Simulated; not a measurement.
## ScAl: convergence with xc grid

Input of the first run (xc grid 1); the others differ in this setting and in those tied to it:

File input.yaml:

```yaml
crystal:
  lattice:
    - [3.37034897, 0.0, 0.0]
    - [0.0, 3.37034897, 0.0]
    - [0.0, 0.0, 3.37034897]
  atoms:
    - { symbol: Sc, position: [0.5, 0.5, 0.5] }
    - { symbol: Al, position: [0.0, 0.0, 0.0] }
hamiltonian:
  xc: pbe
  pseudopotentials: { kind: nc, source: spms }
kpoints:
  mp_grid: { grid: [7, 7, 7] }
scf:
  occupations: { method: gaussian, width: 0.05 }
output:
  forces: true
  stress: true
  eigenvalues: true
basis:
  xc_grid: 1
```

Potentials or basis: SPMS NC.

The run is started by

```console
$ dft run input.yaml --threads 2 --pin off --max-ram 5632MiB --backend cpu --events-out ev --progress --plain --runs-dir out
```

The cell comes from a database or a generator and needn't be the stable form of this composition.

Hardware: 2 threads of Arm Neoverse V2, with other jobs on the host.

```csv
xc grid,"energy less the tightest run, at zero smearing (meV/atom)",SCF cycles,CPU time (s),peak memory (GiB)
1,0.20,7,0.8,0.23
2,0.00,7,0.84,0.24
3,0.00,7,0.88,0.26
4,0.00,7,1.1,0.28
5,0.00,7,1.1,0.33
```

Against the tightest run, the energy stays within 1 meV/atom from 1 on. The tightest run that finished is the yardstick and may itself not be fully converged.
